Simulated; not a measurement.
All cells below were computed with PBE (plane-wave PAW, no spin polarisation, atoms fixed as given).

Problem. Which of them gave these results: gap on the mesh 4.32 eV, pressure 2.4 GPa, largest force 0.41 eV/Å, largest positive Bader charge +1.98 e?
A.
As2Ru (420 eV, 5×4×9 mesh on the cell that ran, as a rule the primitive one, fermi-dirac 0.012 eV)
```cif
data_structure
_symmetry_space_group_name_H-M 'Pnnm'
_symmetry_Int_Tables_number 58
_cell_length_a 5.3727
_cell_length_b 6.1367
_cell_length_c 2.9757
_cell_angle_alpha 90.000
_cell_angle_beta 90.000
_cell_angle_gamma 90.000
_cell_volume 98.11
loop_
_atom_site_label
_atom_site_type_symbol
_atom_site_symmetry_multiplicity
_atom_site_Wyckoff_symbol
_atom_site_fract_x
_atom_site_fract_y
_atom_site_fract_z
_atom_site_occupancy
Ru1 Ru 2 a 0.00000 0.00000 0.00000 1
As1 As 4 g 0.17067 0.36607 0.00000 1
```
B.
Cs2NaYBr6 (420 eV, 4×4×4 mesh on the cell that ran, as a rule the primitive one, fermi-dirac 0.1 eV)
```
Cs Y Br Na
1.0
     0.00000    5.56780    5.56780
     5.56780    0.00000    5.56780
     5.56780    5.56780    0.00000
Cs Y Br Na
2 1 6 1
Direct
  0.25000 0.25000 0.25000
  0.75000 0.75000 0.75000
  0.00000 0.00000 0.00000
  0.75610 0.24390 0.24390
  0.24390 0.75610 0.24390
  0.24390 0.75610 0.75610
  0.75610 0.24390 0.75610
  0.24390 0.24390 0.75610
  0.75610 0.75610 0.24390
  0.50000 0.50000 0.50000
```
C.
BaTe (420 eV, 6×6×6 mesh on the cell that ran, as a rule the primitive one, fermi-dirac 0.1 eV)
```
Ba Te
1.0
     0.00000    3.52931    3.52931
     3.52931    0.00000    3.52931
     3.52931    3.52931    0.00000
Ba Te
1 1
Direct
  0.00000 0.00000 0.00000
  0.50000 0.50000 0.50000
```

Solution. B. The others gave As2Ru: gap 0.57 eV, 8.6 GPa; BaTe: gap 1.65 eV, 0.1 GPa.

Origins: As2Ru, a known structure type with other elements, at an estimated volume; BaTe, a database entry at a rescaled volume; Cs2NaYBr6, a known structure type with other elements, at an estimated volume. Caveats for one or more cells: no spin-orbit coupling, which can shift this gap by tenths of an eV.

Timing: 3 timed runs behind this (inputs of 2 to 10 atoms) took 10 to 79 s of wall time each, on one thread (processor not recorded). The program was a development build.
